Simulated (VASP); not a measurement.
Wanted: the native input for a VASP 6.6.1 run.

```
Task                   : single point
Functional             : PBE
Potentials or basis    : VASP PAW PBE potentials, release 64 (Er, As)
Cutoff                 : 520 eV
k mesh                 : 8 × 8 × 8
Occupations            : fermi-dirac, width 0.05 eV
Spin                   : collinear spin, ferromagnetic start
Starting moments       : [3.0, 0.0] μB
Further INCAR settings : ALGO = Normal; EDIFF = 1e-07; NBANDS = 24
```

The structure of ErAs lies in POSCAR:

```
ErAs
1.0
    0.0000000000      2.8660000000      2.8660000000
    2.8660000000      0.0000000000      2.8660000000
    2.8660000000      2.8660000000      0.0000000000
Er As
1 1
Direct
   -0.0097730000     -0.0011990000     -0.0009290000
    0.5044880000      0.5039270000      0.4911020000
```

The cell isn't the ideal one: atoms moved at random, drawn with an rms of 0.05 Å.

The input as run:

INCAR

```
PREC     = Accurate       # precision mode
ENCUT    = 520            # plane-wave cutoff, eV
EDIFF    = 1E-7           # SCF threshold, eV
ISMEAR   = -1             # smearing method
SIGMA    = 0.05           # smearing width, eV
LREAL    = False          # projectors in reciprocal space
LASPH    = True           # aspherical terms in the spheres
NELM     = 100            # most SCF steps
ALGO     = Normal         # electronic algorithm
ISIF     = 2              # what is computed and relaxed
LWAVE    = False          # write WAVECAR
LCHARG   = False          # write CHGCAR
ISPIN    = 2              # spin polarisation
MAGMOM   = 3 0            # initial moments
LORBIT   = 11             # projections on sites
LMAXMIX  = 6              # l up to which the mixer works
GGA      = PE             # functional
NBANDS   = 24             # bands
```

KPOINTS

```
Automatic mesh
0
Gamma
  8 8 8
```

Potentials or basis: VASP PAW PBE potentials, release 64 (Er, As).

Command:

```sh
$ cat potpaw_PBE.64/Er/POTCAR potpaw_PBE.64/As/POTCAR > POTCAR
$ mpirun -np 1 vasp_std > vasp.out
```

Results of the run:

The pressure is 3.7 GPa, the largest force is 0.327 eV/Å and the band gap on the k mesh is none (metal or under the smearing width). The net moment is 2.76 μB per cell, the site moments are Er +2.64; As +0.02 μB and the valence electrons inside the program's atomic spheres are Er 19.57; As 2.88.

Caveat: the magnetic or orbital state may not be the lowest; spin-orbit coupling is left out, which moves the levels of the heavy elements; without U or exact exchange the f levels are misplaced, which can close gaps and shift moments and volumes.

It took 69 min on 1 thread of Intel(R) Xeon(R) Platinum 8259CL CPU @ 2.50GHz (Skylake/Cascade Lake) (shared host), peak memory 0.61 GiB.
